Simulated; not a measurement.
Straining VRu

All numbers below come from an electronic-structure code, DFT PBE, scalar-relativistic, plane waves, PAW. (420 eV cutoff, 14×14×14 k-mesh, Gaussian smearing of 0.10 eV, no spin polarisation)

The relaxed crystal:

```
V Ru
1.0
     3.00476    0.00000    0.00000
     0.00000    3.00476    0.00000
     0.00000    0.00000    3.00476
V Ru
1 1
Direct
  0.50000 0.50000 0.50000
  0.00000 0.00000 0.00000
```

Deformation: biaxial strain in the a-b plane, with the length and tilt of c and the atoms relaxed, all within the symmetry that the strain leaves. Energies are extrapolated to zero smearing.

```
strain (%)  ΔE (meV/atom) a (Å) b (Å) c (Å)
      -3.0           13.8  2.915  2.915  3.168
      -2.0            7.1  2.945  2.945  3.105
      -1.0            2.0  2.975  2.975  3.048
      +0.0            0.0  3.005  3.005  3.005
      +1.0            2.1  3.035  3.035  2.966
      +2.0            8.3  3.065  3.065  2.928
      +3.0           17.8  3.095  3.095  2.891
```

(1) Does one stiffness describe the whole range?

(2) How does the free axis c answer a small strain?

Results:

(1) No: the innermost pair of points gives (1/V) d²E/dε² = 483 GPa and a cubic fit over all points 410 GPa, so terms beyond the third order count over this range.

(2) Between the innermost points its strain is -1.36 times the applied one.

Wall times with 2 atoms in the input, where recorded: PBE single point, 3.2 s; PBE cell relaxation (6 runs), 33 to 44 s each. They ran on one thread (processor not recorded). Each time covers all that its run computed. The program was a development build.
